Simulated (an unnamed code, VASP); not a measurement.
**Cross-check of Sn24O47 (V_O) between VASP and the unnamed code**

Aim: how closely do two programs agree when they are given the same cell, functional and k mesh? The cell is taken from a series of runs on this material, whose earlier steps may have relaxed, scaled, displaced or heated it; both programs get it as it stands.

Calculated with the unnamed code; plane waves, with VASP 6.6.1 beside it; PBEsol.

## Step 1: The structure

The cell holds 71 atoms: 24 Sn and 47 O. Cell: a = 9.538 Å, b = 9.540 Å, c = 9.636 Å, α = 90.0°, β = 90.0°, γ = 90.0°. It derives from SnO2 (SnO2 (Pnnm)). Nearest the centre at fractional (0.403, 0.597, 0.500): Sn24 at 2.18 Å, Sn22 at 2.18 Å, Sn9 at 2.21 Å, O54 at 2.56 Å, O43 at 2.84 Å, O44 at 2.84 Å, O47 at 2.84 Å, O41 at 2.85 Å. The cell carries charge +1.

Coordinates:

```
Sn O
1.0
     9.53755    0.00000    0.00000
     0.00000    9.54018    0.00000
     0.00000    0.00000    9.63573
Sn O
24 47
Direct
  0.24887 0.24979 0.16619
  0.00311 0.99626 0.99978
  0.24819 0.24819 0.49981
  0.99672 0.00256 0.33166
  0.24897 0.24997 0.83349
  0.99678 0.00264 0.66790
  0.25089 0.74849 0.16667
  0.99906 0.50050 0.99978
  0.23894 0.76041 0.49979
  0.99944 0.49851 0.33336
  0.25086 0.74846 0.83290
  0.99945 0.49847 0.66616
  0.75171 0.24770 0.16527
  0.49886 0.00029 0.99976
  0.74988 0.24946 0.49977
  0.50087 0.99991 0.33338
  0.75165 0.24765 0.83428
  0.50084 0.99991 0.66619
  0.74941 0.75040 0.16606
  0.49947 0.49990 0.99977
  0.75117 0.75117 0.49972
  0.50593 0.49330 0.32550
  0.74959 0.75050 0.83336
  0.50607 0.49347 0.67404
  0.15321 0.15164 0.99972
  0.40127 0.09557 0.16787
  0.09648 0.40333 0.16650
  0.34711 0.34607 0.99996
  0.15227 0.15310 0.33272
  0.40104 0.09495 0.49979
  0.09453 0.40051 0.49976
  0.34516 0.35033 0.33525
  0.15237 0.15312 0.66691
  0.40161 0.09599 0.83174
  0.09647 0.40340 0.83313
  0.34501 0.35083 0.66439
  0.15363 0.65240 0.99977
  0.40403 0.59563 0.16666
  0.09803 0.90141 0.16932
  0.34705 0.84563 0.99979
  0.15968 0.64758 0.33656
  0.09174 0.90775 0.49978
  0.35222 0.83918 0.33678
  0.16015 0.64715 0.66277
  0.40367 0.59527 0.83289
  0.09801 0.90140 0.83023
  0.35182 0.83963 0.66302
  0.65284 0.15200 0.99980
  0.90365 0.09563 0.16443
  0.59890 0.40073 0.16268
  0.84748 0.34638 0.99976
  0.65121 0.15564 0.33293
  0.90154 0.09768 0.49977
  0.59242 0.40706 0.49978
  0.84364 0.34818 0.33306
  0.65107 0.15580 0.66649
  0.90359 0.09558 0.83512
  0.59875 0.40059 0.83687
  0.84380 0.34803 0.66661
  0.65322 0.65235 0.99957
  0.90329 0.59765 0.16781
  0.59605 0.90298 0.16642
  0.84783 0.84605 0.99983
  0.64845 0.65445 0.33515
  0.90431 0.59821 0.49976
  0.59890 0.90490 0.49978
  0.84639 0.84684 0.33265
  0.64895 0.65430 0.66428
  0.90370 0.59798 0.83166
  0.59612 0.90296 0.83305
  0.84637 0.84697 0.66681
```

## Step 2: unnamed code: single point, PBEsol

The unnamed code runs on its default PAW (the set named soft_2) files.

A single point takes one fixed geometry, so differences don't come from the geometry; what else differs is listed under the comparison.

input.yaml

```yaml
crystal:
  checkpoint: "../qp1_M1.relax.run"
  host: checkpoint
total_charge: 1
basis:
  ecutwfc: 420
  xc_grid: 2
hamiltonian:
  xc: pbesol
kpoints:
  mp_grid: { grid: [2, 2, 2], shift: [0.5, 0.5, 0.5] }
magnetization:
  spin_polarized: true
  initial_magnetization: 1
  spin_locking: { lock_magnetization: hard }
scf:
  occupations: { method: fermi_dirac, width: 0.01 }
  max_iter: 100
output:
  forces: true
  eigenvalues: true
  charged_corrections:
    epsilon: [4.59, 4.6, 4.9]
    static_epsilon: [13.49, 13.49, 10.42]
    defect_position: [0.403109, 0.596833, 0.5]
  eigenstates: { localisation: true }
  populations: true
  efg: {}
checkpoint:
  read: "../qp1_M1.relax.run"
  write: "../qp1_M1.point.run"
  compress: false
  write_wavefunctions: false
  write_every: 100000
```

On the command line:

```sh
> dft run input.yaml --threads 8 --pin off --max-ram 22609MiB --backend cpu --events-out ev --progress --plain --runs-dir out
```

Numbers of over 12 decimals in the logs are rounded to 6 here.

The program printed:

```text
crystal.checkpoint: the structure is that of <dir>, a `relax` run, at its step 4: its result, under pbesol at a charge of 1 e; 71 atoms read, 0 with a starting moment; crystal.structure_sha256 for this input is
Sn: output.efg is read without spin–orbit coupling, which moves field gradients at and beside such atoms by some per cent and up to a factor of two; PAW files take it under magnetization.noncollinear and magnetization.spin_orbit
Engine: dft, aarch64-unknown-linux-gnu
Pseudopotentials: kind: paw
Pseudopotential: Sn, paw, valence charge 14, recommended cutoff 420 eV (normal), Sn.paw
Pseudopotential: O, paw, valence charge 6, recommended cutoff 420 eV (normal), O.paw
Functional definition: PBEsol
  exchange = pbesol_x
  correlation = pbesol_c
Crystal: 71 atoms, lattice volume = 876.754 Å³
Basis set: ecut = 420 eV, 17113 PW (Γ), exchange–correlation on 128×128×144 points (8 copies of the dense FFT grid, shifted against one another)
Bands: 380, of which v1, the nominal top of the filled ones, is band 309 counted from 1 (308 counted from 0)
Symmetry: 1 space group operations
Space group: P1 (ITA 1), of the structure as read, at distance tolerance 9.6e-5 Å
Magnetic group: BNS 1.1 (UNI 1), of the structure as read, at distance tolerance 9.6e-5 Å
k-points: 4 of 8 (time reversal used)
Non-local potential: Sn, projectors of the file, l = 0: 2, l = 1: 2, l = 2: 2, l = 3: 2
Non-local potential: O, projectors of the file, l = 0: 2, l = 1: 2, l = 2: 1
PAW form: soft (Blöchl's): semilocal exchange-correlation on the pseudo side does not see the compensation charge
PAW frozen core: Sn, regenerated for the run's functional, and the local potential with it (the file was generated under x = pbe(κ = 0.804, μ = 0.219515), c = pbe(β = 0.066725))
PAW frozen core: O, regenerated for the run's functional, and the local potential with it (the file was generated under x = pbe(κ = 0.804, μ = 0.219515), c = pbe(β = 0.066725))
PAW one-centre angular grid: Sn, 590 points (default); XC on 64 Gauss nodes
PAW one-centre angular grid: O, 110 points (default); XC on 64 Gauss nodes
Initial density: read from a saved state, or passed on in memory by an earlier SCF of this step, an earlier step, the calling program or the single point that the run made first
Stability of the state it starts from, as read at its close in the collinear treatment: not read negative (Ritz values of 1 − χ₀K, real part plus size of imaginary part, from 1.1 to 1.3, by its mixing steps under no symmetry); read among states of the locked total moment alone; its run was given moments
Starting moments: Σ|m| = 1 μB on 71 of 71 sites; this step starts from the density that it was given
Initial wavefunctions: pseudopotential atomic-orbital guess — the wavefunctions supplied were not used: k-point sampling differs
Functional: x = pbesol(κ = 0.804, μ = 0.123457), c = pbesol(β = 0.046)
iter 1 solved again at ethr=2.30e-7 eV; its pass at ethr=3.10e-3 eV (dr2=1.42e-3 eV) is discarded
SCF iter   1: F=—  HF=-169164.865212 eV  |F-HF|=—  |Δ(HF+E_count)|=         —  Δρ=3.70e-4 (↑3.70e-4 ↓2.42e-4)  dr2=9.96e-4  dr2_m=5.16e-4  M=1.000 μB ∫|m|=1.051 μB  β_m=0.30  ethr=2.30e-7  ⟨swp⟩=7.5  Hψ=20877  notcnv=0
preconditioner: auto → Resta (q_TF=auto, 2.573 Å⁻¹)  ε∞=3.6  [insulator: Δε(μ)=1.169 eV  Ē_g=19.319 eV  σ=0.010 eV  W_gap=1.00  n_scr=250 (ndim 8)  ℏωp=31.2 eV  f_vac=0.026  D(μ)=0.00/eV (n_scr^D=0)  ε∞_Penn≈3.6]
spin=Collinear: Resta preconditioning applied to the charge; magnetization (m = ρ↑ − ρ↓) channel mixes plain (no charge-response kernel on spin).
SCF iter   2: F=—  HF=-169164.865182 eV  |F-HF|=—  |Δ(HF+E_count)|=   3.04e-5  Δρ=2.36e-4 (↑2.36e-4 ↓1.89e-4)  dr2=1.70e-4  dr2_m=2.98e-4  M=1.000 μB ∫|m|=1.050 μB  β_m=0.47  ethr=1.61e-7  ⟨swp⟩=2.0  Hψ=3618  notcnv=0
SCF iter   3: F=—  HF=-169164.865289 eV  |F-HF|=—  |Δ(HF+E_count)|=   1.08e-4  Δρ=1.05e-4 (↑1.05e-4 ↓8.02e-5)  dr2=3.74e-5  dr2_m=6.02e-5  M=1.000 μB ∫|m|=1.050 μB  β_m=0.56  ethr=2.75e-8  ⟨swp⟩=2.4  Hψ=4426  notcnv=0
SCF iter   4: F=—  HF=-169164.866780 eV  |F-HF|=—  |Δ(HF+E_count)|=   1.49e-3  Δρ=1.51e-5 (↑1.25e-5 ↓1.51e-5)  dr2=1.70e-6  dr2_m=8.73e-7  M=1.000 μB ∫|m|=1.050 μB  β_m=0.67  ethr=6.05e-9  ⟨swp⟩=2.0  Hψ=4548  notcnv=0
SCF iter   5: F=—  HF=-169164.866780 eV  |F-HF|=—  |Δ(HF+E_count)|=   5.37e-7  Δρ=7.11e-6 (↑7.11e-6 ↓7.08e-6)  dr2=9.63e-7  dr2_m=1.27e-7  M=1.000 μB ∫|m|=1.050 μB  β_m=0.64  ethr=2.76e-10  ⟨swp⟩=2.0  Hψ=5016  notcnv=0
SCF iter   6: F=—  HF=-169164.866780 eV  |F-HF|=—  |Δ(HF+E_count)|=   6.83e-8  Δρ=1.98e-6 (↑1.72e-6 ↓1.98e-6)  dr2=3.53e-8  dr2_m=1.92e-8  M=1.000 μB ∫|m|=1.050 μB  β_m=0.73  ethr=1.62e-11  ⟨swp⟩=5.8  Hψ=12634  notcnv=0
SCF iter   7: F=—  HF=-169164.866780 eV  |F-HF|=—  |Δ(HF+E_count)|=   2.45e-8  Δρ=8.19e-7 (↑8.19e-7 ↓7.90e-7)  dr2=1.35e-8  dr2_m=1.49e-9  M=1.000 μB ∫|m|=1.050 μB  β_m=0.70  ethr=5.72e-12  ⟨swp⟩=3.8  Hψ=6885  notcnv=0
[...]
k-point 3 ↓: bands = [... 305 lower, 8.5000, 8.5148, 8.8161, 10.5295, 11.6204, 12.2817, 12.5330, 12.7005, ... 67 higher]
--- Löwdin populations: 71 sites ---
  site symbol       q [e]    m [muB]
     0     Sn     12.2993     0.0090
     1     Sn     12.2904     0.0040
     2      O      6.7772     0.0027
     3      O      6.7753     0.0071
     4      O      6.7767     0.0048
     5      O      6.7770     0.0058
     6     Sn     12.2978     0.0051
     7     Sn     12.2889     0.0063
     8      O      6.7776     0.0063
     9      O      6.7795     0.0049
    10      O      6.7793     0.0048
    11      O      6.7691     0.0250
    12     Sn     12.2995     0.0090
    13     Sn     12.2889     0.0063
    14      O      6.7775     0.0063
    15      O      6.7753     0.0071
    16      O      6.7766     0.0049
    17      O      6.7689     0.0249
    18     Sn     12.2968     0.0066
    19     Sn     12.2952     0.0048
    20      O      6.7751     0.0064
    21      O      6.7669     0.0189
    22      O      6.7770     0.0044
    23      O      6.7751     0.0064
[...]
63      O      6.7792     0.0048
    64      O      6.7775     0.0063
    65     Sn     12.2993     0.0090
    66     Sn     12.4169     0.1364
    67      O      6.7691     0.0250
    68      O      6.7753     0.0071
    69      O      6.7767     0.0049
    70      O      6.7776     0.0063
  spilling = 0.005128 (of n_electrons = 617.000000)
```

It took 3 min on 8 threads of Arm Neoverse V2, shared host; peak memory 10 GiB.

## Step 3: VASP: single point, PBEsol

The same cell, functional, mesh and smearing now go to VASP, with its own data sets.

Lines of VASP's logs that name or quote its potential files are left out.

INCAR

```
SYSTEM = Sn24O47
PREC = Accurate
ENCUT = 520
EDIFF = 1E-06
NELM = 200
ISMEAR = -1
SIGMA = 0.01
LREAL = Auto
ALGO = Normal
GGA = PS
NELECT = 617
NBANDS = 360
ISPIN = 2
MAGMOM = 0 0 0 0 0 0 0 0 0.01 0 0 0 0 0 0.01 0 0 0 0 0 0 0.02 0 0.02 0 0.01 0 0.01 0.01 0 0 0.02 0.01 0.01 0 0.02 0.01 0.02 0 0.01 0.02 0 0.02 0.02 0.02 0 0.02 0 0 0 0 0.01 0 0.05 0.01 0.01 0 0 0.01 0.01 0.01 0 0 0.02 0 0 0.01 0.02 0.01 0 0.01
LORBIT = 11
LWAVE = .FALSE.
LCHARG = .FALSE.
ISIF = 2
ISYM = 0
NUPDOWN = 1
LASPH = .TRUE.
GGA_COMPAT = .FALSE.
KPAR = 4
```

POSCAR

```
Sn24O47
1.0
    9.5375476366      0.0000000000      0.0000000000
    0.0000000000      9.5401849009      0.0000000000
    0.0000000000      0.0000000000      9.6357256827
Sn O
24 47
Direct
    0.2488741758      0.2497943153      0.1661867492
    0.0031082155      0.9962603391      0.9997791150
    0.2481884870      0.2481859005      0.4998146145
    0.9967152962      0.0025605363      0.3316605700
    0.2489686283      0.2499668489      0.8334884233
    0.9967848565      0.0026423110      0.6678999655
    0.2508929401      0.7484925401      0.1666731289
    0.9990555366      0.5005008561      0.9997783397
    0.2389409146      0.7604098973      0.4997901936
    0.9994384319      0.4985141873      0.3333648439
    0.2508586696      0.7484599065      0.8328964019
    0.9994482832      0.4984656137      0.6661599471
    0.7517093892      0.2476997053      0.1652666329
    0.4988625979      0.0002865250      0.9997647624
    0.7498798881      0.2494616081      0.4997706924
    0.5008688638      0.9999076007      0.3333800464
    0.7516483540      0.2476531164      0.8342820235
    0.5008402206      0.9999126186      0.6661861456
    0.7494076805      0.7503958090      0.1660563513
    0.4994748071      0.4998970631      0.9997742887
    0.7511679824      0.7511667475      0.4997185359
    0.5059284862      0.4933015389      0.3255021347
    0.7495867374      0.7504962515      0.8333573267
    0.5060712430      0.4934674840      0.6740382815
    0.1532079448      0.1516360962      0.9997166605
    0.4012735771      0.0955728431      0.1678716605
    0.0964839692      0.4033349093      0.1664989489
    0.3471062289      0.3460722942      0.9999625074
    0.1522742546      0.1530980892      0.3327211118
    0.4010422432      0.0949471361      0.4997919781
    0.0945277276      0.4005095799      0.4997603343
    0.3451554488      0.3503260822      0.3352457435
    0.1523665009      0.1531192641      0.6669058194
    0.4016121082      0.0959870374      0.8317392209
    0.0964660806      0.4033951492      0.8331341312
    0.3450148485      0.3508270045      0.6643861026
    0.1536302892      0.6524034291      0.9997701030
    0.4040322342      0.5956262660      0.1666624589
    0.0980302057      0.9014119847      0.1693185238
    0.3470493301      0.8456268605      0.9997907499
    0.1596781275      0.6475766384      0.3365611322
    0.0917386033      0.9077474998      0.4997818884
    0.3522195227      0.8391792417      0.3367796034
    0.1601525776      0.6471489815      0.6627694533
    0.4036695829      0.5952738520      0.8328934258
    0.0980090149      0.9013962323      0.8302332476
    0.3518204141      0.8396316904      0.6630218795
    0.6528414214      0.1519977078      0.9997961281
    0.9036476255      0.0956278373      0.1644324540
    0.5989028837      0.4007313326      0.1626757643
    0.8474819076      0.3463841771      0.9997555608
    0.6512125828      0.1556446187      0.3329264948
    0.9015362942      0.0976796578      0.4997677753
    0.5924171383      0.4070553595      0.4997783395
    0.8436404698      0.3481811544      0.3330596667
    0.6510736046      0.1557986079      0.6664934595
    0.9035880794      0.0955799180      0.8351244212
    0.5987530388      0.4005929695      0.8368686802
    0.8438038955      0.3480339030      0.6666120750
    0.6532229766      0.6523462080      0.9995740223
    0.9032850133      0.5976534307      0.1678094500
    0.5960526396      0.9029750084      0.1664249038
    0.8478287327      0.8460527166      0.9998279357
    0.6484453215      0.6544526763      0.3351478982
    0.9043131095      0.5982121370      0.4997577609
    0.5989048948      0.9049014415      0.4997834862
    0.8463882886      0.8468372080      0.3326484516
    0.6489508873      0.6542972065      0.6642777974
    0.9036969654      0.5979839691      0.8316615955
    0.5961195100      0.9029612043      0.8330502103
    0.8463719900      0.8469714498      0.6668074184
```

KPOINTS

```
Points of the shifted mesh
8
Reciprocal
 0.2500000000  0.2500000000  0.2500000000 1
 0.2500000000  0.2500000000  0.7500000000 1
 0.2500000000  0.7500000000  0.2500000000 1
 0.2500000000  0.7500000000  0.7500000000 1
 0.7500000000  0.2500000000  0.2500000000 1
 0.7500000000  0.2500000000  0.7500000000 1
 0.7500000000  0.7500000000  0.2500000000 1
 0.7500000000  0.7500000000  0.7500000000 1
```

Potentials, in the order of the species: Sn_d and O (PBE family, release 64).

On the command line:

```sh
> mpirun -np 8 vasp_std
```

The program printed:

```text
[banner, memory and clock lines left out]
running    8 mpi-ranks, on    1 nodes
[...]
|                                                                             |
|           W    W    AA    RRRRR   N    N  II  N    N   GGGG   !!!           |
|           W    W   A  A   R    R  NN   N  II  NN   N  G    G  !!!           |
|           W    W  A    A  R    R  N N  N  II  N N  N  G       !!!           |
|           W WW W  AAAAAA  RRRRR   N  N N  II  N  N N  G  GGG   !            |
|           WW  WW  A    A  R   R   N   NN  II  N   NN  G    G                |
|           W    W  A    A  R    R  N    N  II  N    N   GGGG   !!!           |
|                                                                             |
|     For optimal performance we recommend to set                             |
|       NCORE = 2 up to number-of-cores-per-socket                            |
|     NCORE specifies how many cores store one orbital (NPAR=cpu/NCORE).      |
|     This setting can greatly improve the performance of VASP for DFT.       |
[...]
DAV:   5    -0.537643213102E+03   -0.21074E+02   -0.20775E+02 13800   0.299E+01BRMIX: very serious problems
 the old and the new charge density differ
 old charge density:   618.00000 new  617.00001
BRMIX: very serious problems
 the old and the new charge density differ
 old charge density:   618.00000 new  617.00001
BRMIX: very serious problems
 the old and the new charge density differ
 old charge density:   618.00000 new  617.00001
BRMIX: very serious problems
 the old and the new charge density differ
 old charge density:   618.00000 new  617.00001
    0.499E+01
DAV:   6    -0.473049730619E+03    0.64593E+02   -0.24110E+02 17520   0.708E+01    0.188E+01
DAV:   7    -0.474553298896E+03   -0.15036E+01   -0.29785E+01 12664   0.968E+00    0.114E+01
DAV:   8    -0.474193271040E+03    0.36003E+00   -0.49573E+00 15688   0.692E+00    0.319E+00
DAV:   9    -0.473916124360E+03    0.27715E+00   -0.15530E+00 16248   0.529E+00    0.560E-01
[...]
DAV:  14    -0.473927649718E+03   -0.12771E-04   -0.88133E-05 13240   0.243E-02    0.134E-02
DAV:  15    -0.473927651195E+03   -0.14769E-05   -0.12576E-05 14376   0.138E-02    0.714E-03
DAV:  16    -0.473927650533E+03    0.66237E-06   -0.52033E-06 12056   0.978E-03
   1 F= -.47392765E+03 E0= -.47392765E+03  d E =-.221972E-11  mag=     1.0000
```

OUTCAR, selected parts (step 3):

```text
  FREE ENERGIE OF THE ION-ELECTRON SYSTEM (eV)
  ---------------------------------------------------
  free  energy   TOTEN  =      -473.9276505328 eV

  energy  without entropy=     -473.9276505328  energy(sigma->0) =     -473.92765053

 magnetization (x)
# of ion       s       p       d       tot
------------------------------------------
    1        0.006   0.002   0.001   0.008
    2        0.003   0.000   0.000   0.003
    3        0.005   0.000  -0.000   0.005
    4        0.004   0.001   0.000   0.005
    5        0.006   0.002   0.001   0.008
    6        0.004   0.001   0.000   0.005
    7        0.006   0.000   0.000   0.006
    8        0.004   0.000   0.000   0.004
    9        0.020   0.012   0.006   0.038
   10        0.005   0.001   0.000   0.006
   11        0.006   0.000   0.000   0.006
   12        0.005   0.001   0.000   0.006
   13        0.003   0.000   0.000   0.003
[...]
--------------------------------------------------
tot          0.292   0.387   0.034   0.713
```

The run ends at a pressure of -0.88 GPa, with forces up to 0.041 eV/Å.

## Step 4: Differences

Known differences besides the potentials themselves: VASP starts from the moments at which the unnamed code ended; the cutoff is 420 eV in the unnamed code and 520 eV in VASP (PREC = Accurate, projectors in real space); the unnamed code makes its cores anew for this functional, VASP keeps those of its PBE data sets; site moments are counted in spheres of each program's own size. Total energies have different zeros and are not compared.

The two programs side by side:

```tsv
quantity	unnamed code	VASP	difference
total moment, fixed by the input (μB)	1.00	1.00	0.00
moment on Sn22 (μB)	0.02	0.07	-0.05
moment on Sn24 (μB)	0.02	0.07	-0.05
moment on O54 (μB)	0.05	0.05	0.00
```

The largest component of a force difference here is 30 meV/Å. The cell carries a charge of +1 e against a uniform background, so its pressure also hangs on how the neutralising background is counted, and in a defect's cell a gap may be the spacing between its levels.

## Step 5: Summary of results

- difference in moment on Sn22 (single point, PBEsol): -0.052 μB
- r.m.s. force difference (single point, PBEsol): 10 meV/Å

In words: The r.m.s. force difference is 10 meV/Å (single point, PBEsol), within the 12 meV/Å picked in this series as the mark of a large difference. Such differences can come from data sets, numerical settings and the points named under the comparisons, not from the functional's error against experiment.

[Lines on the potential files, build, host, timing and source positions are cut from VASP's logs without a mark.]

[Logs are printed without paths, hosts, clocks, repeated set-up lines and the standing remarks that a program may print on its own settings, such as how far it seeks lower states.]

[Hosts, paths, dates, database ids (printed as entryN), source tags and the programs' standing remarks are cut or masked in the printed files.]

[VASP runs that did not converge can be left out without a line of their own.]
